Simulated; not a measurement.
LiHPd: enthalpy under pressure, worked through

Computed with DFT PBE, scalar-relativistic, plane waves, PAW. Settings: 420 eV cutoff, 16×16×12 k-mesh, Gaussian smearing of 0.10 eV, no spin polarisation.

Reference structure (relaxed):

```xyz
3
Lattice="2.7947 0.0000 0.0000 0.0000 2.7947 0.0000 0.0000 0.0000 3.9715" Properties=species:S:1:pos:R:3 pbc="T T T"
Li    1.3974    1.3974    1.9858
H     1.3974    1.3974    0.0000
Pd    0.0000    0.0000    0.0000
```

Cell and atoms were relaxed at each target pressure within the start's symmetry (P4/mmm), at zero temperature; other phases can be more stable under pressure. H = E + PV with P the target; E is the free energy at the smearing used, whose derivative the pressure is, per atom and counted from zero pressure. The mesh named is that at zero pressure; some other pressures ran on another.

| P (GPa) | V (Å³/atom) | E − E0 (meV) | H − H0 (meV) |
| --- | --- | --- | --- |
| 0 | 10.340 | 0.0 | 0.0 |
| 1 | 10.200 | 0.4 | 64.1 |
| 4 | 9.834 | 6.0 | 251.6 |
| 12 | 9.087 | 41.9 | 722.5 |
| 25 | 8.293 | 131.3 | 1425.3 |
| 50 | 7.352 | 344.5 | 2639.0 |
| 90 | 6.498 | 707.8 | 4358.0 |

Problem. Thermodynamics gives dH/dP = V along a relaxed path. Integrate V over P by the trapezoid rule and compare with the computed enthalpies.

Solution. With 1 eV/Å³ = 160.22 GPa, each step adds the mean volume times ΔP / 160.22:
```csv
P (GPa),∫V dP (meV),H − H0 (meV),difference (meV)
1,64.1,64.1,0.0
4,251.7,251.6,0.1
12,724.0,722.5,1.6
25,1429.1,1425.3,3.9
50,2649.7,2639.0,10.7
90,4378.7,4358.0,20.7
```

V(P) curves upward, so the trapezoid rule runs high; integrating a smooth curve through the same points puts that excess at about 20.5 meV at 90 GPa, against the 20.7 meV found.

Problem. At 90 GPa, how much of the enthalpy change is stored energy and how much is the PV term?

Solution. E rises by 708 meV/atom and PV is 90 × 6.498 / 160.22 = 3650 meV/atom, so PV makes 84 % of ΔH. So between rival structures at high pressure a small difference in volume can outweigh the difference in energy: 1 % of this volume is worth 36.5 meV/atom at this pressure.

Problem. What bulk modulus do the lowest pressures give, and how is the compression shared among the axes?

Solution. From the pressures that the runs reached, -1.01 GPa (10.487 Å³) and 1.03 GPa (10.200 Å³), B = −ΔP/Δln V = 2.04 / 0.0278 = 73 GPa, a mean over that range. The linear compressibilities −Δln(length)/ΔP are 2.42 along a, 2.42 along b, 8.78 along c (in TPa⁻¹). With fixed angles they add up to 1/B: 13.62 against 13.62. Softest: c, at 64 % of the volume change per axis.

Timing: 8 of the runs behind this (inputs of 3 atoms) took 27 to 45 s of wall time each (median 30 s), on one thread (processor not recorded). Of these: PBE cell relaxation, 45 s. Launch command of the longest: `dft run input.yaml --threads 1 --pin off --max-ram 1331MiB --backend cpu --events-out ev --progress --plain --runs-dir out`. The program was a development build.
